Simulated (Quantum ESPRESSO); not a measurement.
Fe:

```
Fe
1.0
     0.02266    1.95064    1.98371
     1.54059    0.03774    1.96369
     1.53438    1.92558    0.04203
Fe
1
Cartesian
  -0.0114 0.0087 -0.0179
```

The cell isn't the ideal one: cell strained at random at fixed volume.

A run of Quantum ESPRESSO 7.5 on this cell left the log below. Logs are shortened: lines on timing, memory, paths and dates and some standing lists are left out, and cuts for length are marked.

```text
This program is part of the open-source Quantum ESPRESSO suite
     for quantum simulation of materials; please cite
[... 10 lines left out ...]
     --------------------
     sticks:   dense  smooth     PW     G-vecs:    dense   smooth      PW
     Sum         719     361    133                12373     4367    1003

     Using Slab Decomposition

     bravais-lattice index     =            0
     lattice parameter (alat)  =       5.2576  a.u.
     unit-cell volume          =      77.1690 (a.u.)^3
     number of atoms/cell      =            1
     number of atomic types    =            1
     number of electrons       =        16.00
     number of Kohn-Sham states=           17
     kinetic-energy cutoff     =      56.0000  Ry
     charge density cutoff     =     448.0000  Ry
     scf convergence threshold =      2.0E-10
     mixing beta               =       0.3000
     number of iterations used =            8  plain     mixing
     Exchange-correlation= SLA  PW   PSX  PSC
                           (   1   4  10   8   0   0   0)

     celldm(1)=   5.257586  celldm(2)=   0.000000  celldm(3)=   0.000000
     celldm(4)=   0.000000  celldm(5)=   0.000000  celldm(6)=   0.000000

     crystal axes: (cart. coord. in units of alat)
               a(1) = (   0.008144   0.701114   0.713002 )
               a(2) = (   0.553732   0.013566   0.705808 )
               a(3) = (   0.551498   0.692110   0.015107 )

     reciprocal axes: (cart. coord. in units 2 pi/alat)
               b(1) = ( -0.919592  0.717318  0.707666 )
               b(2) = (  0.909408 -0.740313  0.717583 )
               b(3) = (  0.913731  0.732718 -0.730939 )

     PseudoPot. # 1 for Fe read from file:
     fe_pbesol_v1.5.uspp.F.UPF
     Pseudo is Ultrasoft + core correction, Zval = 16.0
     Generated by new atomic code, or converted to UPF format
     Using radial grid of  861 points,  6 beta functions with:
                l(1) =   0
                l(2) =   0
                l(3) =   1
                l(4) =   1
                l(5) =   2
                l(6) =   2
     Q(r) pseudized with  8 coefficients,  rinner =    1.000   1.000   1.000
                                                       1.000   1.000

     atomic species   valence    mass     pseudopotential
     Fe               16.00    55.84500     Fe( 1.00)

     Starting magnetic structure
     atomic species   magnetization
     Fe              0.188

     No symmetry found

   Cartesian axes

     site n.     atom                  positions (alat units)
         1        Fe     tau(   1) = (  -0.0041079   0.0031173  -0.0064306  )

     number of k points=  1099  Fermi-Dirac smearing, width (Ry)=  0.0037

     Number of k-points >= 100: set verbosity='high' to print them.

     Dense  grid:    12373 G-vectors     FFT dimensions: (  36,  32,  32)

     Smooth grid:     4367 G-vectors     FFT dimensions: (  25,  24,  24)

     Check: negative core charge=   -0.000043
     Generating pointlists ...
     new r_m :   0.3621 (alat units)  1.9036 (a.u.) for type    1

     Initial potential from superposition of free atoms

     starting charge      15.0000, renormalised to      16.0000
     Starting wfcs are   13 randomized atomic wfcs +    4 random wfcs

     Self-consistent Calculation

     iteration #  1     ecut=    56.00 Ry     beta= 0.30
     Davidson diagonalization with overlap
     ethr =  1.00E-02,  avg # of iterations =  5.1

     total energy              =    -249.69830680 Ry
     estimated scf accuracy    <       2.42879085 Ry

     total magnetization       =     1.94 Bohr mag/cell
     absolute magnetization    =     1.94 Bohr mag/cell

     iteration #  2     ecut=    56.00 Ry     beta= 0.30
     Davidson diagonalization with overlap
     ethr =  1.00E-02,  avg # of iterations =  1.8

     total energy              =    -250.18168989 Ry
     estimated scf accuracy    <       0.04774537 Ry

     total magnetization       =     2.50 Bohr mag/cell
     absolute magnetization    =     2.53 Bohr mag/cell

     iteration #  3     ecut=    56.00 Ry     beta= 0.30
     Davidson diagonalization with overlap
     ethr =  2.98E-04,  avg # of iterations =  1.4

     total energy              =    -250.19290532 Ry
     estimated scf accuracy    <       0.00392413 Ry

     total magnetization       =     2.38 Bohr mag/cell
     absolute magnetization    =     2.43 Bohr mag/cell
[... 75 lines left out ...]
     total energy              =    -250.19408186 Ry
     estimated scf accuracy    <          2.2E-09 Ry

     total magnetization       =     2.28 Bohr mag/cell
     absolute magnetization    =     2.38 Bohr mag/cell

     iteration # 12     ecut=    56.00 Ry     beta= 0.30
     Davidson diagonalization with overlap
     ethr =  1.39E-11,  avg # of iterations =  2.0

     total energy              =    -250.19408187 Ry
     estimated scf accuracy    <          5.6E-10 Ry

     total magnetization       =     2.28 Bohr mag/cell
     absolute magnetization    =     2.38 Bohr mag/cell

     iteration # 13     ecut=    56.00 Ry     beta= 0.30
     Davidson diagonalization with overlap
     ethr =  3.47E-12,  avg # of iterations =  1.0

     Magnetic moment per site  (integrated on atomic sphere of radius R)
     atom   1 (R=0.362)  charge= 14.3543  magn=  2.3118

     End of self-consistent calculation

     Number of k-points >= 100: set verbosity='high' to print the bands.

     the Fermi energy is    17.9212 ev

!    total energy              =    -250.19408187 Ry
     estimated scf accuracy    <          1.4E-11 Ry
     smearing contrib. (-TS)   =      -0.00065055 Ry
     internal energy E=F+TS    =    -250.19343132 Ry

     The total energy is F=E-TS. E is the sum of the following terms:
     one-electron contribution =    -114.05564309 Ry
     hartree contribution      =      66.43454547 Ry
     xc contribution           =     -28.92405328 Ry
     ewald contribution        =    -173.64828043 Ry

     total magnetization       =     2.28 Bohr mag/cell
     absolute magnetization    =     2.38 Bohr mag/cell

     convergence has been achieved in  13 iterations

     Forces acting on atoms (cartesian axes, Ry/au):

     atom    1 type  1   force =     0.00000000    0.00000000    0.00000000

     Total force =     0.000000     Total SCF correction =     0.000000

     Computing stress (Cartesian axis) and pressure

          total   stress  (Ry/bohr**3)                   (kbar)     P=      -80.97
  -0.00097428  -0.00006122  -0.00007736         -143.32       -9.01      -11.38
  -0.00006122  -0.00025339  -0.00019173           -9.01      -37.27      -28.20
  -0.00007736  -0.00019173  -0.00042363          -11.38      -28.20      -62.32

=------------------------------------------------------------------------------=
   JOB DONE.
=------------------------------------------------------------------------------=
```

What input gives this log?

Single point with PBEsol, collinear spin, ferromagnetic start. The files as run (others can give the same):

pw.in
```
&CONTROL
  calculation = 'scf'
  prefix = 'pwscf'
  outdir = './tmp'
  pseudo_dir = './pseudo'
  tprnfor = .true.
  tstress = .true.
  disk_io = 'nowf'
/
&SYSTEM
  ibrav = 0
  nat = 1
  ntyp = 1
  ecutwfc = 56
  ecutrho = 448
  nbnd = 17
  occupations = 'smearing'
  smearing = 'fd'
  degauss = 0.00367493
  nspin = 2
  starting_magnetization(1) = 0.1875
/
&ELECTRONS
  conv_thr = 2d-10
  electron_maxstep = 120
  mixing_beta = 0.3
/
ATOMIC_SPECIES
Fe    55.8450 fe_pbesol_v1.5.uspp.F.UPF
CELL_PARAMETERS angstrom
   0.0226590000    1.9506370000    1.9837110000
   1.5405890000    0.0377440000    1.9636940000
   1.5343760000    1.9255840000    0.0420320000
ATOMIC_POSITIONS crystal
Fe     0.0014630000   -0.0106580000    0.0032310000
K_POINTS automatic
13 13 13 0 0 0
```

Potentials or basis: GBRV 1.5 PBEsol.
Command:
```console
$ OMP_NUM_THREADS=1 mpirun -n 2 pw.x -nk 2 -in pw.in > pw.out
```

Timing: the PBEsol single point behind this took 2.7 min of wall time on 2 MPI ranks of Arm Neoverse V2. The host was shared with other jobs, which can slow a run.
